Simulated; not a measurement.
# A series in volume per atom on LiAg

All results are calculated. Periodic Kohn-Sham DFT of a crystal at fixed atoms; pressure and stress are positive in compression; the energy is the free energy less that of spherical unpolarised free atoms; site moments are those in the method's own spheres, positive along +z.

Cell of the first row (space group Pm-3m, No. 221):
```
cell vectors (Å)
   3.1033     0.0000     0.0000
   0.0000     3.1033     0.0000
   0.0000     0.0000     3.1033
atoms (fractions of the cell vectors)
Li  0.00000  0.00000  0.00000
Ag  0.50000  0.50000  0.50000
```

Settings of every row: method all-electron LAPW; functional LDA; relativity scalar; k mesh 13x13x13; filling fermi-dirac; smearing width 0.05 eV; basis error target 0.5 meV/atom; nucleus gaussian.

Atom start moment: 0 on all atoms.

```
row  volume per atom (Å³)  energy less free atoms (eV/atom)  pressure (GPa)
  1                14.944                           -3.1292          -2.762
  2                15.261                           -3.1228          -3.671
  3                15.579                                 ?               ?
  4                15.738                           -3.1101          -4.826
  5                15.897                           -3.1052          -5.163
  6                16.056                           -3.0999          -5.477
  7                16.215                           -3.0943          -5.771
  8                16.533                           -3.0823          -6.301
  9                16.851                           -3.0693          -6.762
```

Question: what energy less free atoms and pressure should row 3 give?

Worked fit of energy less free atoms. Take u = (V_r/V)^(2/3) − 1 with V_r = 15.977 Å³ an atom, which is twice the finite (Eulerian) strain; such expansions in the strain, on which the Birch-Murnaghan equation of state is built, carry the rest volume and the bulk modulus. The shown rows have u = 0.04557, 0.03104, 0.0101, 0.00335, -0.00328, -0.00981, -0.02255, -0.03488. Least squares give energy less free atoms = −3.10256 − 0.794 × u + 4.588 × u² eV/atom; a straight line predicts inner rows, each left out in turn, worse (root mean square 0.0024 against 2.8e-05 eV/atom). All shown rows lie on it to the printed digit. The withheld row has u = 0.01696, so the fit gives −3.10256 − 0.794 × (0.01696) + 4.588 × (0.01696)² = -3.1147 eV/atom.

The calculation gave -3.1147 eV/atom. The fit meets it to the printed digit.

Worked fit of pressure. Take u = (V_r/V)^(2/3) − 1 with V_r = 15.977 Å³ an atom, which is twice the finite (Eulerian) strain; such expansions in the strain, on which the Birch-Murnaghan equation of state is built, carry the rest volume and the bulk modulus. The shown rows have u = 0.04557, 0.03104, 0.0101, 0.00335, -0.00328, -0.00981, -0.02255, -0.03488. Least squares give pressure = −5.3237 + 47.335 × u + 183.42 × u² + 248 × u³ GPa; a parabola predicts inner rows, each left out in turn, worse (root mean square 0.0039 against 0.00086 GPa). The rows lie off it by 0.000, -0.001, 0.001, 0.000, 0.000, 0.000, 0.000, 0.000. The withheld row has u = 0.01696, so the fit gives −5.3237 + 47.335 × (0.01696) + 183.42 × (0.01696)² + 248 × (0.01696)³ = -4.467 GPa.

The calculation gave -4.467 GPa. The fit meets it to the printed digit.

Cost: 8 timed runs behind this (inputs of 2 atoms) took 12 to 18 s of wall time each (median 12 s), on one thread of Arm Neoverse V2. Launch command: `dft run input.yaml --threads 1 --pin off --max-ram 3072MiB --backend cpu --events-out ev --progress --plain --runs-dir out`. The hosts were shared, and the program was a development build.
